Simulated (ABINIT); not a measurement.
HfS2, 3 atoms in the cell. The structure is trigonal, space group P-3m1 (No. 164). Conventional cell: a = 3.640 Å, b = 3.640 Å, c = 6.056 Å, α = 90.00°, β = 90.00°, γ = 120.00°. Hf (site symmetry -3m) has 6 S at 2.54 Å as nearest neighbours. S (site symmetry 3m) is surrounded by 3 Hf at 2.54 Å. The cell is a database's computed one.

- Program: ABINIT 10.8.3 (patched build)
- Task: relaxation of cell and atoms
- Functional: LDA
- Potentials or basis: PseudoDojo NC SR LDA v0.4.1 standard
- Cutoff: 680 eV
- k mesh: 6 × 6 × 4
- Occupations: fermi-dirac, width 0.05 eV
- Spin: no spin polarisation
- Cell freedom (optcell): 2
- Optimiser (ionmov): 2
- Cutoff smearing ecutsm (Ha): 0.5
- Force stop (Ha/bohr): 2e-05

Potentials or basis: PseudoDojo NC SR LDA v0.4.1 standard.

Command:

```bash
$ abinit run.abi > log 2>&1
```

Hardware: 1 thread of Intel(R) Xeon(R) 6975P-C (Granite Rapids), with other jobs on the host.

Task: How long does it take, and how much memory?

Result: It took 5.8 min on 1 thread of Intel(R) Xeon(R) 6975P-C (Granite Rapids) (shared host), peak memory 0.09 GiB. Counts: scf iterations 120, mpi ranks 1, k points 24, bands 16, plane waves 3544, ion steps 11.
